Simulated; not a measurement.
The cell is a 5-atom cell of Li2ZrN2 (P-3m1) from a materials database; cell and atoms were relaxed with r2SCAN. Space group P-3m1 (No. 164), trigonal; a = 3.279 Å, c = 5.428 Å in the conventional setting, 10.11 Å³ an atom. Li has 4 N at 2.09–2.13 Å; Zr has 6 N at 2.25 Å; N has 4 Li at 2.09–2.13 Å and 3 Zr at 2.25 Å.

The questions ask for values computed with a PAW code on this geometry. The values are computed, spin-unpolarised, and not measurements.

(1) Is there a gap with r2SCAN, and of what kind?

(2) Estimate the gap with LDA on 12×12×6.

(3) How does the gap change from r2SCAN to PBE (12×12×6)?

(4) How does the gap change from r2SCAN to HSE06 (6×6×4)?

(5) Estimate the gap with DDH-PBE0 on 6×6×4.

(6) Roughly how does the cost of the LDA run (12×12×6) compare with r2SCAN's (12×12×6)?

(7) How strongly does the crystal screen a field with clamped ions (PBE)?

(8) Relaxed again with PBEsol, is the cell stable at the zone centre, and where do its optical modes lie?

## Answers

(1) r2SCAN gives an indirect gap of 2.12 eV, from Γ to L; the least direct gap is 2.80 eV at L.

(2) The LDA gap is indirect, 1.67 eV (Γ to L), below the direct gap of 2.34 eV at L. The gap differs by -0.45 eV from r2SCAN's.

(3) PBE gives an indirect gap of 1.74 eV, from Γ to L; the least direct gap is 2.41 eV at L. The gap differs by -0.38 eV from r2SCAN's.

(4) HSE06 gives an indirect gap of 2.77 eV, from Γ to L; the least direct gap is 3.54 eV at L. The gap differs by +0.65 eV from r2SCAN's.

(5) The DDH-PBE0 gap is indirect, 2.64 eV (Γ to L), below the direct gap of 3.36 eV at L. The share of exact exchange is 0.132. The gap differs by +0.51 eV from r2SCAN's.

(6) About 0.4 times as much (2.4 core-seconds against 5 core-seconds, on 4 threads of AMD EPYC 9R45 96-Core Processor (Zen 5), on a shared host).

(7) The electronic dielectric tensor ε∞ is 8.65 along x and y, 5.42 along z. Born charges, averaged over directions: Li +0.90, Zr +4.96, N -3.38 e.

(8) The zone-centre optical frequencies run from 213 to 627 cm⁻¹, none imaginary (the rest of the zone wasn't tested). With the long-range field the highest mode reaches 671 cm⁻¹. The program warns that the force constants, and all that is formed from them, aren't settled on this k mesh.

The runs are scalar-relativistic, without spin-orbit coupling.

The meshes of the hybrids are coarse, so their gaps aren't converged to the digits shown.

Run but not listed, since they were read on a mesh alone, on too coarse a mesh, or into states of the vacuum: LC-ωPBE.
